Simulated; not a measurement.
# Co3W: which magnetic state does the SCF reach?, part 2 of 2

Wanted: the lowest electronic state of Co3W in this cell. One SCF may end in a higher state, so several starts are tried. System: Co3W, its deposited structure (space group P6_3/mmc); the cell holds 8 atoms. Source: COD entry 1524836, which need not be the ambient phase.

DFT PBE, PAW, plane waves, scalar-relativistic.

## 9. Opposed moments ++---++-, plain SCF

Input file input.yaml:

```yaml
crystal:
  lattice:
    - [5.11999997, 0.0, 0.0]
    - [-2.55999999, 4.43405004, 0.0]
    - [0.0, 0.0, 4.12]
  atoms:
    - { symbol: Co, position: [0.833, 0.666, 0.25], spin: 3.0 }
    - { symbol: Co, position: [0.167, 0.833, 0.75], spin: 3.0 }
    - { symbol: Co, position: [0.334, 0.167, 0.25], spin: -3.0 }
    - { symbol: Co, position: [0.167, 0.334, 0.75], spin: -3.0 }
    - { symbol: Co, position: [0.833, 0.167, 0.25], spin: -3.0 }
    - { symbol: Co, position: [0.666, 0.833, 0.75], spin: 3.0 }
    - { symbol: W, position: [0.33333333, 0.66666667, 0.25], spin: 1.0 }
    - { symbol: W, position: [0.66666667, 0.33333333, 0.75], spin: -1.0 }
magnetization:
  spin_polarized: true
hamiltonian:
  xc: pbe
  pseudopotentials: { kind: paw }
basis:
  ecutwfc: 420
kpoints:
  mp_grid: { grid: [5, 5, 5] }
scf:
  occupations: { method: fermi_dirac, width: 0.1 }
  lower_state_search: "off"
output:
  forces: true
  stress: true
```

Log, cut to the lines that bear on the results:

```text
[... 12 lines as in an earlier run ...]
Symmetry: 4 space group operations
Space group: Amm2 (ITA 38), of the structure as read, at distance tolerance 4.5e-5 Å
Magnetic group: BNS 63.460 (UNI 558), of the structure as read, at distance tolerance 4.5e-5 Å
k-points: 27 of 125 (time reversal used)
[... 6 lines as in an earlier run ...]
Starting moments: Σ|m| = 20 μB on 8 of 8 sites
Starting magnetic order: antiferromagnet; an inversion exchanges its spin sublattices: spin-degenerate at every k-point
[... 2 lines as in an earlier run ...]
SCF iter   1: F=—  HF=-51524.428310 eV  |F-HF|=—  |Δ(HF+E_count)|=         —  Δρ=1.55e-1 (↑1.55e-1 ↓1.55e-1)  dr2=8.52e0  dr2_m=1.94e1  M=-0.000 μB ∫|m|=9.200 μB  β_m=0.30  ethr=3.10e-3  ⟨swp⟩=4.8  Hψ=15571  notcnv=0  defer=211
[...]
[... 1 line as in an earlier run ...]
[...]
WARN: the starting moments were not kept: the SCF closed with an absolute magnetisation of 5.3e-5 μB, where they sum to 20 μB in size (8 sites). That is at most 0.1 of that sum. Measured as dr2_m measures the in/out step, that magnetisation stands 1.2e-9 eV from none, at or under the [...]
The SCF converged. Along the directions that its mixing steps explored, a Ritz value of the dielectric operator 1 − χ₀K read negative at each of the last 4 readings (its real part and the size of its imaginary part sum to between -0.060 and -0.058).
[...]
No search for a lower state was made along the close's negative reading: the deck asks for none (scf.lower_state_search: off) (following: asked_to_warn; scf.lower_state_search in the input reference).
SCF converged after 47 iterations
Magnetization: -0.0000 μB (65.0000 up, 65.0000 down)
Absolute magnetization: 0.0001 μB (∫|ρ↑−ρ↓|, with the PAW one-centre terms)
Spin contamination: 0.0000 ħ² per cell (⟨S²⟩ above its minimum at these occupations)
[...]
Free energy (F): -51527.257960 eV
[...]
E sigma→0 (E₀):  -51527.123589 eV
Entropy (-TS):   -0.268742 eV (-33.593 meV/atom)
Fermi energy:    20.667889 eV
[... 30 lines left out: energy terms, forces, stress ...]
```

Caution: the run may have ended on a state that is not the lowest.

Wall time 2.4 min (2 threads of an Arm CPU, shared host); peak memory 0.63 GiB.

This is the state of step 4 again (non-magnetic), after 47 iterations.

## 10. A moment on one site alone, plain SCF

Input file input.yaml:

```yaml
crystal:
  lattice:
    - [5.11999997, 0.0, 0.0]
    - [-2.55999999, 4.43405004, 0.0]
    - [0.0, 0.0, 4.12]
  atoms:
    - { symbol: Co, position: [0.833, 0.666, 0.25] }
    - { symbol: Co, position: [0.167, 0.833, 0.75] }
    - { symbol: Co, position: [0.334, 0.167, 0.25] }
    - { symbol: Co, position: [0.167, 0.334, 0.75] }
    - { symbol: Co, position: [0.833, 0.167, 0.25] }
    - { symbol: Co, position: [0.666, 0.833, 0.75] }
    - { symbol: W, position: [0.33333333, 0.66666667, 0.25] }
    - { symbol: W, position: [0.66666667, 0.33333333, 0.75], spin: 1.0 }
magnetization:
  spin_polarized: true
hamiltonian:
  xc: pbe
  pseudopotentials: { kind: paw }
basis:
  ecutwfc: 420
kpoints:
  mp_grid: { grid: [5, 5, 5] }
scf:
  occupations: { method: fermi_dirac, width: 0.1 }
  lower_state_search: "off"
output:
  forces: true
  stress: true
```

Log, cut to the lines that bear on the results:

```text
[... 12 lines as in an earlier run ...]
Symmetry: 12 space group operations
Space group: P-6m2 (ITA 187), of the structure as read, at distance tolerance 4.5e-5 Å
Magnetic group: BNS 187.209 (UNI 1439), of the structure as read, at distance tolerance 4.5e-5 Å
k-points: 15 of 125 (time reversal used)
[... 6 lines as in an earlier run ...]
Starting moments: Σ|m| = 1 μB on 1 of 8 sites
[... 2 lines as in an earlier run ...]
SCF iter   1: F=—  HF=-51530.139073 eV  |F-HF|=—  |Δ(HF+E_count)|=         —  Δρ=6.27e-2 (↑6.27e-2 ↓5.04e-2)  dr2=1.84e1  dr2_m=3.12e-1  M=0.033 μB ∫|m|=0.325 μB  β_m=0.30  ethr=3.10e-3  ⟨swp⟩=5.1  Hψ=6889  notcnv=0
[...]
[... 1 line as in an earlier run ...]
[...]
spin-set hold released at iteration 8 (site moments contracting): the magnetisation degrees of freedom join the quasi-Newton model from the next iteration; the mixer history was flushed
[...]
WARN: the starting moments were not kept: the SCF closed with an absolute magnetisation of 1.6e-4 μB, where they sum to 1 μB in size (1 site). That is at most 0.1 of that sum. Measured as dr2_m measures the in/out step, that magnetisation stands 8.8e-9 eV from none, at or under the [...]
The SCF converged. Along the directions that its mixing steps explored, a Ritz value of the dielectric operator 1 − χ₀K read negative at each of the last 4 readings (its real part and the size of its imaginary part sum to between -0.058 and -0.055).
[...]
No search for a lower state was made along the close's negative reading: the deck asks for none (scf.lower_state_search: off) (following: asked_to_warn; scf.lower_state_search in the input reference).
SCF converged after 31 iterations
Magnetization: -0.0001 μB (64.9999 up, 65.0001 down)
Absolute magnetization: 0.0002 μB (∫|ρ↑−ρ↓|, with the PAW one-centre terms)
Spin contamination: 0.0000 ħ² per cell (⟨S²⟩ above its minimum at these occupations)
[...]
Free energy (F): -51527.257960 eV
[...]
E sigma→0 (E₀):  -51527.123589 eV
Entropy (-TS):   -0.268742 eV (-33.593 meV/atom)
Fermi energy:    20.667889 eV
[... 30 lines left out: energy terms, forces, stress ...]
```

Caution: the run may have ended on a state that is not the lowest.

It took 50 s on 2 threads of an Arm CPU, shared host; peak memory 0.47 GiB.

The run ends in the same state as step 4 (non-magnetic); it took 31 iterations.

## 11. Parallel moments, Broyden mixing, no switch to direct minimisation

Input file input.yaml:

```yaml
crystal:
  lattice:
    - [5.11999997, 0.0, 0.0]
    - [-2.55999999, 4.43405004, 0.0]
    - [0.0, 0.0, 4.12]
  atoms:
    - { symbol: Co, position: [0.833, 0.666, 0.25], spin: 3.0 }
    - { symbol: Co, position: [0.167, 0.833, 0.75], spin: 3.0 }
    - { symbol: Co, position: [0.334, 0.167, 0.25], spin: 3.0 }
    - { symbol: Co, position: [0.167, 0.334, 0.75], spin: 3.0 }
    - { symbol: Co, position: [0.833, 0.167, 0.25], spin: 3.0 }
    - { symbol: Co, position: [0.666, 0.833, 0.75], spin: 3.0 }
    - { symbol: W, position: [0.33333333, 0.66666667, 0.25], spin: 1.0 }
    - { symbol: W, position: [0.66666667, 0.33333333, 0.75], spin: 1.0 }
magnetization:
  spin_polarized: true
hamiltonian:
  xc: pbe
  pseudopotentials: { kind: paw }
basis:
  ecutwfc: 420
kpoints:
  mp_grid: { grid: [5, 5, 5] }
scf:
  occupations: { method: fermi_dirac, width: 0.1 }
  lower_state_search: "off"
  algorithm: density_mixing
  mixing: { algorithm: broyden, beta: 0.3 }
output:
  forces: true
  stress: true
```

Log, cut to the lines that bear on the results:

```text
[... 22 lines as in an earlier run ...]
Starting moments: Σ|m| = 20 μB on 8 of 8 sites
[... 2 lines as in an earlier run ...]
SCF iter   1: F=—  HF=-51523.317535 eV  |F-HF|=—  |Δ(HF+E_count)|=         —  Δρ=1.67e-1 (↑1.60e-1 ↓1.67e-1)  dr2=8.57e0  dr2_m=2.20e1  M=7.568 μB ∫|m|=8.778 μB  β_m=0.30  ethr=3.10e-3  ⟨swp⟩=5.5  Hψ=8839  notcnv=0  defer=18
[...]
[... 1 line as in an earlier run ...]
[...]
spin-set hold released at iteration 9 (site moments contracting): the magnetisation degrees of freedom join the quasi-Newton model from the next iteration; the mixer history was flushed
[...]
SCF iter  27: F=-51527.263343 eV  HF=-51527.263343 eV  |F-HF|=9.91e-9  |Δ(HF+E_count)|=   2.18e-7  Δρ=9.25e-7 (↑6.35e-7 ↓9.25e-7)  dr2=3.47e-10  dr2_m=3.61e-10  M=1.356 μB ∫|m|=2.117 μB  ethr=3.39e-12  ⟨swp⟩=4.0  Hψ=7714  notcnv=0
[... 1 line as in an earlier run ...]
[...]
this state was not tested for a lower state beside it, because the mixer in use, unlike msr1, does not test its closes by its own steps (another_mixer; see scf.mixing.algorithm and scf.lower_state_search)
SCF converged after 27 iterations
Magnetization: 1.3559 μB (65.6780 up, 64.3220 down)
Absolute magnetization: 2.1173 μB (∫|ρ↑−ρ↓|, with the PAW one-centre terms)
Spin contamination: 0.0457 ħ² per cell (⟨S²⟩ above its minimum at these occupations)
[...]
Free energy (F): -51527.263343 eV
[...]
E sigma→0 (E₀):  -51527.145251 eV
Entropy (-TS):   -0.236184 eV (-29.523 meV/atom)
Fermi energy:    20.671171 eV
[... 30 lines left out: energy terms, forces, stress ...]
```

Wall time 29 s (2 threads of an Arm CPU, shared host); peak memory 0.52 GiB.

The run ends in the same state as step 2 (ferromagnetic); it took 27 iterations.

## 12. Parallel moments, spin not held back in the first iterations, no switch to direct minimisation

Edit input.yaml of step 11 so:

```diff
@@ -27,3 +27,3 @@
   algorithm: density_mixing
-  mixing: { algorithm: broyden, beta: 0.3 }
+  mixing: { spin_hold: "off" }
 output:
```

Log, cut to the lines that bear on the results:

```text
[... 22 lines as in an earlier run ...]
Starting moments: Σ|m| = 20 μB on 8 of 8 sites
[... 2 lines as in an earlier run ...]
SCF iter   1: F=—  HF=-51523.317535 eV  |F-HF|=—  |Δ(HF+E_count)|=         —  Δρ=1.67e-1 (↑1.60e-1 ↓1.67e-1)  dr2=8.57e0  dr2_m=2.20e1  M=7.568 μB ∫|m|=8.778 μB  β_m=0.30  ethr=3.10e-3  ⟨swp⟩=5.5  Hψ=8839  notcnv=0  defer=18
[...]
[... 1 line as in an earlier run ...]
[...]
SCF iter  14: F=-51527.263343 eV  HF=-51527.263343 eV  |F-HF|=2.30e-9  |Δ(HF+E_count)|=   4.69e-8  Δρ=1.51e-6 (↑1.51e-6 ↓8.56e-7)  dr2=3.70e-9  dr2_m=5.54e-10  M=1.357 μB ∫|m|=2.118 μB  ethr=7.69e-11  ⟨swp⟩=2.0  Hψ=8209  notcnv=0
WARN: the starting moments were not kept: 2 of 8 ended reversed and 6 kept their direction, counting a site from 0.1 of the cell's largest site moment. The largest reversed, site 6 (counted from 0, in the order of the report's site_moments_mub), started with +1.0 μB and closes at -9.2e-2 [...]
SCF converged after 14 iterations
Magnetization: 1.3568 μB (65.6784 up, 64.3216 down)
Absolute magnetization: 2.1188 μB (∫|ρ↑−ρ↓|, with the PAW one-centre terms)
Spin contamination: 0.0457 ħ² per cell (⟨S²⟩ above its minimum at these occupations)
[...]
Free energy (F): -51527.263343 eV
[...]
E sigma→0 (E₀):  -51527.145271 eV
Entropy (-TS):   -0.236143 eV (-29.518 meV/atom)
Fermi energy:    20.671182 eV
[... 30 lines left out: energy terms, forces, stress ...]
```

Run time: 17 s. Hardware: 2 threads of an Arm CPU, shared host; peak memory 0.54 GiB.

This is the state of step 2 again (ferromagnetic), after 14 iterations.

## 13. All ends together

```csv
step,iterations,state,moments of Co1 Co2 Co3 Co4 Co5 Co6 W7 W8 (μB),total (μB),gap (eV),pressure (GPa),above lowest (meV/atom)
2,20,1,0.29 0.29 0.29 0.29 0.29 0.29 -0.09 -0.09,1.36,none,-1.8,0.0
3,19,1,0.29 0.29 0.29 0.29 0.29 0.29 -0.09 -0.09,1.36,none,-1.8,0.0
4,6,2,0.00 0.00 0.00 0.00 0.00 0.00 0.00 0.00,0.00,none,-2.2,0.7
5,18,1,0.29 0.29 0.29 0.29 0.29 0.29 -0.09 -0.09,1.36,none,-1.8,0.0
6,26,1,0.29 0.29 0.29 0.29 0.29 0.29 -0.09 -0.09,1.36,none,-1.8,0.0
7,32,2,0.00 0.00 0.00 0.00 0.00 0.00 0.00 0.00,0.00,none,-2.2,0.7
8,28,1,0.29 0.29 0.29 0.29 0.29 0.29 -0.09 -0.09,1.36,none,-1.8,0.0
9,47,2,0.00 0.00 0.00 0.00 0.00 0.00 0.00 0.00,0.00,none,-2.2,0.7
10,31,2,0.00 0.00 0.00 0.00 0.00 0.00 0.00 0.00,0.00,none,-2.2,0.7
11,27,1,0.29 0.29 0.29 0.29 0.29 0.29 -0.09 -0.09,1.36,none,-1.8,0.0
12,14,1,0.29 0.29 0.29 0.29 0.29 0.29 -0.09 -0.09,1.36,none,-1.8,0.0
```

States are numbered from the lowest. Starts by step: 2 parallel moments, plain SCF; 3 opposed moments ++++++--, plain SCF; 4 no spin polarisation; 5 spin on, no moments given (the program may seed its own), plain SCF; 6 opposed moments ++-++---, plain SCF; 7 parallel moments scaled by 0.03, plain SCF; 8 moments ++-++--- scaled by 0.4, plain SCF; 9 opposed moments ++---++-, plain SCF; 10 a moment on one site alone, plain SCF; 11 parallel moments, Broyden mixing, no switch to direct minimisation; 12 parallel moments, spin not held back in the first iterations, no switch to direct minimisation.

The 11 runs of this session took 6.7 min in all, from 3.8 s to 2.4 min each.

Decimal logarithm of the largest residual (eV) by iteration, counted through all cycles of a run (7 of the 11 runs):

```csv
iteration,step 2,step 3,step 4,step 5,step 6,step 10,step 12
1,1.3,1.3,-2.2,1.9,1.3,1.3,1.3
2,1.1,1.1,-2.7,1.0,1.1,0.6,1.1
3,1.0,1.0,-4.1,0.8,0.9,0.3,1.7
4,0.8,0.7,-5.3,1.7,0.7,-0.6,0.6
5,0.7,0.6,-6.0,0.8,0.5,-1.6,-0.2
6,0.5,0.4,-7.2,0.8,0.5,-1.3,-1.6
9,0.0,0.0,-,-1.4,0.0,-2.6,-3.0
12,-2.0,-2.2,-,-2.9,0.1,-3.4,-5.9
15,-3.7,-3.4,-,-4.6,-1.6,-4.1,-
17,-5.4,-5.6,-,-7.2,-2.9,-4.1,-
20,-8.0,-,-,-,-4.3,-4.5,-
23,-,-,-,-,-5.1,-5.9,-
26,-,-,-,-,-7.2,-7.2,-
28,-,-,-,-,-,-8.1,-
31,-,-,-,-,-,-10.3,-
```

## 14. Results

What follows sums up all 2 parts.

```
                      quantity                                                                              value
               distinct states                                                           2 from 11 converged runs
lowest state from plain starts                                                                      ferromagnetic
                   its moments  Co1 0.29, Co2 0.29, Co3 0.29, Co4 0.29, Co5 0.29, Co6 0.29, W7 -0.09, W8 -0.09 μB
                  total moment                                                                   1.36 μB per cell
             gap on the k-mesh                                                                               none
                      pressure                                                                           -1.8 GPa
                 largest force                                                                         0.759 eV/Å
                    next state                                                  non-magnetic, 0.7 meV/atom higher
```

**Reading.** The 11 converged runs end in 2 distinct states. Switching spin polarisation off costs 0.7 meV/atom in free energy, smearing entropy included. These are lowest states among those tried, not proven ground states.
